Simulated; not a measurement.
A plane-wave DFT run (scalar-relativistic PAW potentials unless the input names others): input and command.

```yaml
crystal:
  lattice:
    - [4.0075154528, 0.0, -0.2306019192]
    - [0.0, 4.1418795044, 0.0]
    - [-0.2306019192, 0.0, 3.8332188356]
  atoms:
    - { symbol: Ca, position: [0.0, 0.0650471603, 0.0] }
    - { symbol: In, position: [0.5, 0.4349528397, 0.5] }
basis:
  ecutwfc: 420
kpoints:
  mp_grid: { grid: [1, 1, 1] }
hamiltonian:
  xc: pbe
scf:
  occupations: { method: gaussian, width: 0.1 }
  max_iter: 100
output:
  forces: true
  eigenvalues: true
  stress: true
```

```bash
dft run input.yaml --threads 1 --pin off --max-ram 1331MiB --backend cpu --events-out ev --progress --plain --runs-dir out
```

Abridged log:
```
Pseudopotentials: kind: paw
Pseudopotential: Ca, paw, valence charge 10, recommended cutoff 420 eV (normal)
Pseudopotential: In, paw, valence charge 13, recommended cutoff 420 eV (normal)
Functional definition: PBE
Crystal: 2 atoms, lattice volume = 63.406 Å³
Basis set: ecut = 420 eV, 1255 PW (Γ), exchange–correlation on 54×60×54 points (8 copies of the dense FFT grid, shifted against one another)
Bands: 16, of which v1, the nominal top of the filled ones, is band 12 counted from 1 (11 counted from 0)
Symmetry: 2 space group operations
Space group: P2 (ITA 3), of the structure as read, at distance tolerance 4.0e-5 Å
k-points: 1
Initial density: superposition of atomic densities (neutral atoms: chi_scale 0, normalization atom), corrected by the library's trained network
Initial wavefunctions: pseudopotential atomic-orbital guess
Functional: x = pbe(κ = 0.804, μ = 0.21951497), c = pbe(β = 0.06672455)
SCF iter   1: F=—  HF=-7412.905204 eV  |F-HF|=—  |Δ(HF+E_count)|=         —  Δρ=5.42e-2  dr2=4.24e0  ethr=1.77e-3  ⟨swp⟩=7.0  Hψ=93  notcnv=0
SCF iter   2: F=—  HF=-7412.280319 eV  |F-HF|=—  |Δ(HF+E_count)|=   6.25e-1  Δρ=4.24e-2  dr2=2.39e0  ethr=1.77e-3  ⟨swp⟩=4.0  Hψ=46  notcnv=0
SCF iter   3: F=—  HF=-7411.910628 eV  |F-HF|=—  |Δ(HF+E_count)|=   3.70e-1  Δρ=2.06e-2  dr2=4.57e-1  ethr=1.77e-3  ⟨swp⟩=5.0  Hψ=38  notcnv=0
SCF iter   4: F=—  HF=-7411.861032 eV  |F-HF|=—  |Δ(HF+E_count)|=   4.96e-2  Δρ=1.06e-2  dr2=1.19e-1  ethr=1.77e-3  ⟨swp⟩=3.0  Hψ=29  notcnv=0
SCF iter   5: F=—  HF=-7411.868789 eV  |F-HF|=—  |Δ(HF+E_count)|=   7.76e-3  Δρ=5.21e-3  dr2=3.67e-2  ethr=5.17e-4  ⟨swp⟩=3.0  Hψ=24  notcnv=0
SCF iter   6: F=—  HF=-7411.866767 eV  |F-HF|=—  |Δ(HF+E_count)|=   2.02e-3  Δρ=1.53e-3  dr2=2.14e-3  ethr=1.59e-4  ⟨swp⟩=2.0  Hψ=17  notcnv=0
SCF iter   7: F=—  HF=-7411.866964 eV  |F-HF|=—  |Δ(HF+E_count)|=   1.97e-4  Δρ=1.60e-3  dr2=2.85e-3  ethr=9.29e-6  ⟨swp⟩=1.0  Hψ=16  notcnv=0
SCF iter   8: F=—  HF=-7411.866879 eV  |F-HF|=—  |Δ(HF+E_count)|=   8.45e-5  Δρ=1.10e-3  dr2=1.39e-3  ethr=9.29e-6  ⟨swp⟩=1.0  Hψ=16  notcnv=0
SCF iter   9: F=—  HF=-7411.866798 eV  |F-HF|=—  |Δ(HF+E_count)|=   8.15e-5  Δρ=4.29e-4  dr2=2.18e-4  ethr=6.03e-6  ⟨swp⟩=1.0  Hψ=16  notcnv=0
SCF iter  10: F=—  HF=-7411.866789 eV  |F-HF|=—  |Δ(HF+E_count)|=   9.08e-6  Δρ=1.63e-4  dr2=3.34e-5  ethr=9.48e-7  ⟨swp⟩=1.0  Hψ=16  notcnv=0
SCF iter  11: F=—  HF=-7411.866816 eV  |F-HF|=—  |Δ(HF+E_count)|=   2.70e-5  Δρ=3.37e-5  dr2=1.40e-6  ethr=1.45e-7  ⟨swp⟩=1.0  Hψ=16  notcnv=0
SCF iter  12: F=-7411.866815 eV  HF=-7411.866815 eV  |F-HF|=7.31e-10  |Δ(HF+E_count)|=   1.08e-7  Δρ=4.54e-6  dr2=1.77e-8  ethr=4.35e-10  ⟨swp⟩=5.0  Hψ=79  notcnv=0
SCF 1 converged in 12 iterations: F = -7411.866815 eV  dr2 = 1.77e-8
SCF converged after 12 iterations
Free energy (F): -7411.866815 eV
Harris-Foulkes:  -7411.866815 eV  (|F-HF|=7.31e-10)
Internal energy: -7411.792377 eV  (E = F + TS)
E sigma→0 (E₀):  -7411.829596 eV
Entropy (-TS):   -0.074439 eV (-37.219 meV/atom)
Fermi energy:    9.453639 eV
--- Forces (eV/Å), atoms counted from 1 ---
  atom   1  Ca     0.00000000     1.82133364     0.00000000
  atom   2  In     0.00000000    -1.82133804     0.00000000
--- Stress (GPa, compression-positive) ---
      -10.535295       0.000000       4.891631
        0.000000      19.897983       0.000000
        4.891631       0.000000     -20.556862
  P = ⅓ Tr σ = -3.7314 GPa (-37.314 kbar)
```

**Question.** What should be changed?

**Answer.** The fault is one k-point for a small cell (kpoints.mp_grid.grid: [10, 10, 10] → [1, 1, 1], the first being the value of the sound run). Setting it back cures it. The run converged all the same, with an energy at zero smearing 1.7 eV/atom above the reference's, pressure -3.73 GPa, largest force 1.821 eV/Å, no gap on the mesh, so convergence alone doesn't show that an input is right. A reference run from the same start on usual settings converged with pressure 0.03 GPa, largest force 1.062 eV/Å, no gap on the mesh.

Time and hardware: of two timed runs behind this (inputs of 2 atoms), the shorter needed 0.69 s of wall time and the longer 37 s, on one thread (processor not recorded). Of these: PBE single point, 37 s. The program was a development build.
